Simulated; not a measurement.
The geometry is COD entry 1522938, unchecked; take it as a test cell.

YbPd₃: DFT, PBE, PAW with the program's default frozen-core files, scalar-relativistic.

```yaml
crystal:
  lattice:
    - [4.046, 0.0, 0.0]
    - [0.0, 4.046, 0.0]
    - [0.0, 0.0, 4.046]
  atoms:
    - { symbol: Yb, position: [0.0, 0.0, 0.0] }
    - { symbol: Pd, position: [0.0, 0.5, 0.5] }
    - { symbol: Pd, position: [0.5, 0.0, 0.5] }
    - { symbol: Pd, position: [0.5, 0.5, 0.0] }
kpoints:
  mp_grid: { grid: [8, 8, 8] }
  band_path:
    path:
      - [0.0, 0.0, 0.0]
      - [0.0, 0.5, 0.0]
      - [0.5, 0.5, 0.0]
      - [0.0, 0.0, 0.0]
      - [0.5, 0.5, 0.5]
      - [0.0, 0.5, 0.0]
      - [0.5, 0.5, 0.5]
      - [0.5, 0.5, 0.0]
    npoints: 8
scf:
  occupations: { method: fermi_dirac, width: 0.08 }
hamiltonian:
  xc: pbe
  pseudopotentials: { kind: paw }
output:
  forces: true
  stress: true
  eigenvalues: true
  efg: { contact_densities: true }
  populations: true
  bader: true
  dos: { projected: true, de: 0.2, e_range: [-14, 8] }
```

Output:

```
Yb: projections on atomic orbitals take those of the free atom [Kr 4d10] 4f14 5s2 5p6 5d0 6s2, of charge +0.00 (hamiltonian.pseudopotentials.projection_atoms); the dataset's partial waves leave at most 1.5e-4 of an orbital's norm unspanned inside its sphere
Pd, Yb: output.efg is read without spin–orbit coupling, which moves field gradients at and beside such atoms by some per cent and up to a factor of two; PAW files take it under magnetization.noncollinear and magnetization.spin_orbit
Engine: dft
Pseudopotentials: kind: paw
Pseudopotential: Yb, paw, valence charge 24, recommended cutoff 420 eV (normal)
Pseudopotential: Pd, paw, valence charge 18, recommended cutoff 420 eV (normal)
Functional definition: PBE
  parameter kappa = 0.804
  parameter beta = 0.06672455060314922
  exchange = pbe_x(kappa = kappa, mu = beta*pi^2/3)
  correlation = pbe_c(beta = beta)
Crystal: 4 atoms, lattice volume = 66.233 Å³
Basis set: ecut = 420 eV, 1309 PW (Γ), exchange–correlation on 60×60×60 points (8 copies of the dense FFT grid, shifted against one another)
Bands: 47, of which v1, the nominal top of the filled ones, is band 39 counted from 1 (38 counted from 0)
Symmetry: 48 space group operations
Space group: Pm-3m (ITA 221), of the structure as read, at distance tolerance 4.0e-5 Å
k-points: 35 of 512
Non-local potential: Yb, projectors of the file, l = 0: 3, l = 1: 2, l = 2: 2, l = 3: 3
Non-local potential: Pd, projectors of the file, l = 0: 2, l = 1: 2, l = 2: 2, l = 3: 1
PAW form: soft (Blöchl's): semilocal exchange-correlation on the pseudo side does not see the compensation charge
PAW one-centre angular grid: Yb, 590 points (default); XC on 64 Gauss nodes
PAW one-centre angular grid: Pd, 590 points (default); XC on 64 Gauss nodes
Initial density: superposition of atomic densities (neutral atoms: chi_scale 0, normalization atom), corrected by the library's trained network
Initial wavefunctions: pseudopotential atomic-orbital guess
Functional: x = pbe(κ = 0.804, μ = 0.2195149727645171), c = pbe(β = 0.06672455060314922)
SCF iter   1: F=—  HF=-34716.101747 eV  |F-HF|=—  |Δ(HF+E_count)|=         —  Δρ=7.82e-3  dr2=4.29e-2  ethr=1.77e-3  ⟨swp⟩=6.0  Hψ=6470  notcnv=0  defer=17
preconditioner: auto → Kerker (q_TF=auto, 2.804 Å⁻¹)  [metal: Δε(μ)=0.070 eV  Ē_g=9.142 eV  σ=0.080 eV  W_gap=0.21  n_scr=26 (ndim 8)  ℏωp=32.9 eV  f_vac=0.000  D(μ)=8.24/eV (n_scr^D=122)]
SCF iter   2: F=—  HF=-34716.098194 eV  |F-HF|=—  |Δ(HF+E_count)|=   3.55e-3  Δρ=3.56e-3  dr2=8.78e-3  ethr=5.50e-5  ⟨swp⟩=2.0  Hψ=2651  notcnv=0  defer=31
SCF iter   3: F=—  HF=-34716.098166 eV  |F-HF|=—  |Δ(HF+E_count)|=   2.71e-5  Δρ=6.85e-4  dr2=3.32e-4  ethr=1.13e-5  ⟨swp⟩=1.4  Hψ=1730  notcnv=0  defer=31
SCF iter   4: F=—  HF=-34716.098114 eV  |F-HF|=—  |Δ(HF+E_count)|=   5.23e-5  Δρ=1.29e-4  dr2=1.20e-5  ethr=4.26e-7  ⟨swp⟩=2.0  Hψ=2640  notcnv=0  defer=31
SCF iter   5: F=—  HF=-34716.098132 eV  |F-HF|=—  |Δ(HF+E_count)|=   1.82e-5  Δρ=6.02e-5  dr2=2.10e-6  ethr=1.54e-8  ⟨swp⟩=2.1  Hψ=2882  notcnv=0  defer=31
SCF iter   6: F=—  HF=-34716.098134 eV  |F-HF|=—  |Δ(HF+E_count)|=   1.44e-6  Δρ=3.24e-5  dr2=7.13e-7  ethr=2.69e-9  ⟨swp⟩=2.1  Hψ=2841  notcnv=0  defer=31
SCF iter   7: F=-34716.098134 eV  HF=-34716.098134 eV  |F-HF|=3.37e-8  |Δ(HF+E_count)|=   3.19e-8  Δρ=7.90e-6  dr2=5.34e-8  ethr=1.28e-10  ⟨swp⟩=8.4  Hψ=8854  notcnv=0
SCF 1 converged in 7 iterations: F = -34716.098134 eV  dr2 = 5.34e-8
  greatest PAW one-centre occupation: 0.999 electrons in one spin orbital (limit 2), on the Pd atom at site 3 (counted from 0), in its partial waves of l = 0
NSCF: frozen V_eff on 57 k-points
SCF converged after 7 iterations
Free energy (F): -34716.098134 eV
Harris-Foulkes:  -34716.098134 eV  (|F-HF|=3.37e-8)
Internal energy: -34715.902522 eV  (E = F + TS)
E sigma→0 (E₀):  -34716.000328 eV
Entropy (-TS):   -0.195612 eV (-48.903 meV/atom)
Fermi energy:    18.968205 eV
--- Per-component energies (eV) ---
  E_band       = -242.189401
  E_kinetic    = 1915.948611
  E_local      = -10409.643107  (includes V_loc(G=0)·N_el)
  E_nonlocal   = 1178.189328
  E_hartree    = 4388.469393
  E_xc         = -677.647185
  E_vxc        = -849.190183  (∫ρ·V_xc dr)
  E_paw        = -18593.468494  (= ΣΔE_a)
  E_vpaw       = -854.425816  (= ΣTr[D̂ρ^β])
  E_aug_tail   = 0.000554  (compensation charges beyond the density's cutoff)
  E_ewald      = -12517.751621
  E_smearing   = -0.195612  (= −TS)
  E_closure    = -0.000000  (closes the sum)
  Σ components = -34716.098134   (vs F -34716.098134, Δ=0.00e0)
--- Forces (eV/Å), atoms counted from 1 ---
  atom   1  Yb    -0.00000000    -0.00000000    -0.00000000
  atom   2  Pd     0.00000000     0.00000000    -0.00000000
  atom   3  Pd    -0.00000000    -0.00000000    -0.00000000
  atom   4  Pd     0.00000000    -0.00000000    -0.00000000
  max |Σ_I F_I| component: 6.44e-29 eV/Å
--- Stress (GPa, compression-positive) ---
        7.339057       0.000000       0.000000
        0.000000       7.339057       0.000000
        0.000000       0.000000       7.339057
  P = ⅓ Tr σ = 7.3391 GPa (73.391 kbar)
--- PAW observables at the nuclei: V_zz in 10²¹ V/m², potentials from the cell's mean, atoms counted from 1 ---
  atom   1  Yb V_zz =    -0.000000   η = 0.0000   by run symmetry: forbidden
            electrostatic potential = -13567.680211 V   contact ρ = 6429098.734020 e/Å³
  atom   2  Pd V_zz =    -7.385434   η = 0.0000   by run symmetry: allowed
            electrostatic potential = -7255.220435 V   contact ρ = 865661.023083 e/Å³
  atom   3  Pd V_zz =    -7.385434   η = 0.0000   by run symmetry: allowed
            electrostatic potential = -7255.220435 V   contact ρ = 865661.023083 e/Å³
  atom   4  Pd V_zz =    -7.385434   η = 0.0000   by run symmetry: allowed
            electrostatic potential = -7255.220435 V   contact ρ = 865661.023083 e/Å³
--- Band table (eV; the first three rows and the last of 35) ---
  k-point 0: bands = ["-64.8788", "-64.8464", "-64.8464", "-32.0152", "-30.7021", "-30.7021", "-30.7021", "-30.6207", "-30.6207", "-30.6207", "-30.4889", "-30.4889", "-30.4889", "-4.2612", "-4.2612", "-4.2612", "12.4986", "14.3767", "14.3767", "14.3903", "14.7264", "14.7264", "14.7264", "16.8558", "16.8558", "16.8558", "18.0875", "18.0875", "18.5515", "18.5515", "18.5515", "18.5592", "18.5592", "18.5592", "18.5763", "18.6440", "19.0619", "19.0619", "19.0619", "22.8919", "22.8919", "22.8919", "23.5614", "23.5614", "26.5690", "26.5690", "26.5690"]
  k-point 1: bands = ["-64.8777", "-64.8475", "-64.8464", "-32.0169", "-30.6983", "-30.6983", "-30.6946", "-30.6218", "-30.6218", "-30.6210", "-30.4948", "-30.4917", "-30.4917", "-4.2790", "-4.2632", "-4.2632", "12.6988", "14.4644", "14.4951", "14.5030", "14.7829", "14.8288", "14.8288", "16.7734", "16.8958", "16.8958", "17.9841", "18.0575", "18.4821", "18.4931", "18.4931", "18.5603", "18.5670", "18.5670", "18.5866", "18.6529", "18.8242", "18.8242", "19.0622", "21.6601", "22.9300", "22.9300", "23.4637", "24.2468", "26.5119", "26.5362", "26.5362"]
  k-point 2: bands = ["-64.8746", "-64.8505", "-64.8464", "-32.0210", "-30.6881", "-30.6881", "-30.6744", "-30.6252", "-30.6252", "-30.6216", "-30.5110", "-30.4984", "-30.4984", "-4.3215", "-4.2679", "-4.2679", "13.2663", "14.6792", "14.7783", "14.8540", "14.9408", "15.1288", "15.1288", "16.5556", "16.9801", "16.9801", "17.7141", "17.9268", "17.9820", "17.9820", "18.2809", "18.5362", "18.6092", "18.6112", "18.6112", "18.6602", "18.6602", "18.7172", "19.0629", "19.9961", "22.7536", "22.7536", "23.2103", "24.5986", "26.3829", "26.9063", "26.9063"]
  k-point 34: bands = ["-64.8571", "-64.8571", "-64.8571", "-32.0109", "-30.7164", "-30.7164", "-30.7164", "-30.6987", "-30.5564", "-30.5564", "-30.5564", "-30.4661", "-30.4661", "-4.3235", "-4.3235", "-4.3235", "14.4801", "14.4801", "14.4801", "14.5220", "16.2351", "16.2351", "16.2351", "16.9533", "16.9533", "16.9533", "17.2250", "17.2250", "18.4214", "18.5487", "18.5487", "18.5487", "18.5826", "18.5826", "18.5826", "18.7455", "18.7455", "18.7455", "20.0534", "21.0567", "21.0567", "21.0567", "22.2979", "22.2979", "22.2979", "26.3595", "26.3595"]
--- Löwdin populations: 4 sites ---
  site symbol       q [e]
     0     Yb     25.4097
     1     Pd     17.3454
     2     Pd     17.3454
     3     Pd     17.3454
  spilling = 0.007104 (of n_electrons = 78.000000)
--- Bader charges: 4 sites ---
  site symbol  charge [e]  shift [e]
     0     Yb      1.3985     0.0000
     1     Pd     -0.4662     0.0000
     2     Pd     -0.4662     0.0000
     3     Pd     -0.4662     0.0000
  estimated error of the sums over rays = 2.5e-4 e
```

populations.tsv:

```
# site	symbol	l	j	q
# orbitals = lowdin
# n_electrons = 78.000000
# spilling = 0.007104
# projection_atom_Yb: [Kr 4d10] 4f14 5s2 5p6 5d0 6s2
0	Yb	0_5S	-	1.972012
0	Yb	0_6S	-	1.038947
0	Yb	1_5P	-	5.987294
0	Yb	2_5D	-	2.903906
0	Yb	3_4F	-	13.507578
1	Pd	0_4S	-	1.979124
1	Pd	1_4P	-	5.984155
1	Pd	2_4D	-	9.382115
2	Pd	0_4S	-	1.979124
2	Pd	1_4P	-	5.984155
2	Pd	2_4D	-	9.382115
3	Pd	0_4S	-	1.979124
3	Pd	1_4P	-	5.984155
3	Pd	2_4D	-	9.382115
```

bader_charges.tsv:

```
# site	symbol	x_ang	y_ang	z_ang	partial_charge_e	electrons	volume_ang3	relative_density_drop	shared_charge_e	partial_wave_shift_e
# quadrature_error_electrons = 2.5e-4
0	Yb	0.0000	0.0000	0.0000	1.39854	68.60146	13.33	-	1.39854	0.00002
1	Pd	0.0000	2.0230	2.0230	-0.46618	46.46618	17.63	-	-0.46618	0.00001
2	Pd	2.0230	0.0000	2.0230	-0.46618	46.46618	17.63	-	-0.46618	0.00001
3	Pd	2.0230	2.0230	0.0000	-0.46618	46.46618	17.63	-	-0.46618	0.00001
```

Spin polarisation is left out, and whether a magnetic state lies lower isn't shown here. Semilocal functionals without U also describe localised f shells poorly.

The run behind this (4 atoms in its input) took 23 s of wall time on one thread (processor not recorded). The program was a development build.
